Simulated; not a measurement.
NiHg: how the free axis answers a strain

NiHg, Pm-3m, a = 3.089 Å. The structure is a COD entry; whether it is the stable form wasn't checked. The program: PBEsol, PAW, 420 eV, Γ-centred 14×14×14 mesh on 2 atoms, Gaussian smearing 0.10 eV; no spin polarisation. Series: uniaxial strain along a, with b, c and atoms relaxed; x is the strain in per cent. y is the change of c in per cent of 3.090 Å.

```
x (%) y (%)
 -6.0      ?
 -4.0   2.03
 -2.0   0.99
  0.0   0.00
  2.0  -0.97
  4.0  -1.87
  6.0  -2.76
```

Q: Fit y = c1 x + c2 x² to the other rows, say what c1 measures, and predict the missing y.

A: Least squares on the rows shown. y = −0.4882 x + 0.004749 x². So −c1 = 0.488 is Poisson's ratio for this pair of axes. At x = -6.0 the fit asked for gives 3.10 %. The run gave 3.03 %, so the fit is 0.07 % too high, 1.2 % of the span of the series, against an rms of 0.007 % on the fitted rows. The row lies outside the fitted range. With a term in x³ added, a fit to the same known rows predicts 3.10 %, no real gain.

Spin polarisation was left out, and a magnetic state may lie lower. Spin–orbit coupling is left out, which can shift energies with elements as heavy as these.

Wall-clock times with 2 atoms in the input, where recorded: PBEsol single point, 6.8 s; PBEsol cell relaxation (6 runs), 35 to 47 s each. They ran on one thread (processor not recorded). The times give a sense of scale, and aren't a controlled comparison. The program was a development build.
